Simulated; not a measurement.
A (110) slab of ScPt (Pm-3m (No. 221)), 5 planes, outer planes ScPt (top) and ScPt (bottom), with 10 atoms (Sc5Pt5) in a surface cell of A = 15.032 Å², as cut from the bulk:

```
CELL_PARAMETERS angstrom
3.26027 0.00000 0.00000
0.00000 4.61072 0.00000
0.00000 0.00000 24.22144
ATOMIC_POSITIONS crystal
Sc 0.50000 0.00000 0.30964
Pt 0.00000 0.50000 0.30964
Sc 0.50000 0.50000 0.40482
Pt 0.00000 0.00000 0.40482
Sc 0.50000 0.00000 0.50000
Pt 0.00000 0.50000 0.50000
Sc 0.50000 0.50000 0.59518
Pt 0.00000 0.00000 0.59518
Sc 0.50000 0.00000 0.69036
Pt 0.00000 0.50000 0.69036
```

Method: DFT PBEsol, scalar-relativistic, plane waves, PAW. Plane waves to 420 eV, a k mesh through Γ of 11×8×1 on the computed 10-atom cell and Gaussian smearing (0.10 eV); no spin polarisation.

Against the same 10 atoms in the bulk, the slab as cut lies 2.783 eV higher and the relaxed slab 2.487 eV higher.

(1) Work out the surface energy before and after relaxation.

(2) What is the ideal work of this cut, per area?

## Answers

(1) The slab has two faces, so γ = (E_slab − N·E_bulk)/(2A), the mean of both. As cut: 2.783/(2 × 15.032) = 0.0926 eV/Å², and 1 eV/Å² = 16.02 J/m², so γ = 1.48 J/m². Relaxed: 2.487/(2 × 15.032) = 0.0827 eV/Å² = 1.33 J/m². Relaxation recovers 11 % of the cost of cutting.

(2) Griffith's ideal work is 2γ: 2.97 J/m² if the new faces stay rigid, 2.65 J/m² if they relax. One thickness was run, 5 planes, so γ can still shift with it.

Wall times, where recorded: PBEsol cell relaxation (2 atoms), 16 s on one thread of Arm Neoverse V2; PBEsol single point (2 runs, 2 to 10 atoms), 10 to 95 s each on one thread (processor not recorded); PBEsol relaxation (10 atoms), 9.3 min on one thread (processor not recorded). Each time covers all that its run computed. Some hosts were shared, and the program was a development build.
